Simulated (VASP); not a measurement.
# What a plain VASP input misses: band structure

Plain means here: the program's defaults. The error is the difference from a run with the tightest settings of the same material.

| Material | Functional | Tolerance | Band energies at the path's corners: error (eV) | Smallest gap over path and mesh: error (eV) | Worst error over its tolerance |
|---|---|---|---|---|---|
| LiH (Fm-3m) | PBEsol | band energies at the path's corners within 0.1 eV; smallest gap over path and mesh within 0.05 eV | 0.03 | 0.005 | 0.25 |
| InP (F-43m) | LAK | band energies at the path's corners within 0.02 eV; smallest gap over path and mesh within 0.01 eV | 0.043 | 0.029 | 2.9 |
| P (sheet) | PBE | band energies at the path's corners within 0.02 eV; smallest gap over path and mesh within 0.01 eV | 0.022 | 0.043 | 4.2 |
| HfO₂ (Fm-3m) | PBEsol | band energies at the path's corners within 0.02 eV; smallest gap over path and mesh within 0.01 eV | 0.010 | 0.006 | 0.62 |
| BeS (F-43m) | AM05 | band energies at the path's corners within 0.006 eV; smallest gap over path and mesh within 0.003 eV | 0.0343 | 0.0042 | 5.7 |
| PbS (Fm-3m) | r2SCAN | band energies at the path's corners within 0.006 eV; smallest gap over path and mesh within 0.003 eV | 0.0108 | 0.0014 | 1.8 |
| BN (F-43m) | TPSS | band energies at the path's corners within 0.1 eV; smallest gap over path and mesh within 0.05 eV | 0.07 | 0.059 | 1.2 |
| SiC (F-43m) | r2SCAN | band energies at the path's corners within 0.02 eV; smallest gap over path and mesh within 0.01 eV | 0.022 | 0.022 | 2.2 |
| KBr (Fm-3m) | SCAN | band energies at the path's corners within 0.02 eV; smallest gap over path and mesh within 0.01 eV | 0.007 | 0.010 | 0.97 |
| CdS (sheet) | LDA | band energies at the path's corners within 0.1 eV; smallest gap over path and mesh within 0.05 eV | 0.03 | 0.024 | 0.47 |

6 of the 10 plain inputs miss the tolerance; the largest miss is BeS (F-43m), at 5.7 times it.

Cost: 10 timed runs behind this (inputs of 2 to 4 atoms) took 7.7 to 74 min of wall time each (median 25 min), on one MPI rank of various AMD EPYC and Intel Xeon processors. Of these: AM05 relaxation (2 atoms), 8.3 min; PBEsol relaxation (2 runs, 2 to 3 atoms), 7.7 to 9.6 min each; LDA relaxation (2 atoms), 32 min; r2SCAN relaxation (2 runs, 2 atoms), 18 to 68 min each; PBE relaxation (4 atoms), 69 min; SCAN relaxation (2 atoms), 74 min. Launch command: `mpirun -np 1 vasp_std > vasp.out`. Each time covers all that its run computed. The hosts were shared, so the times are rough.
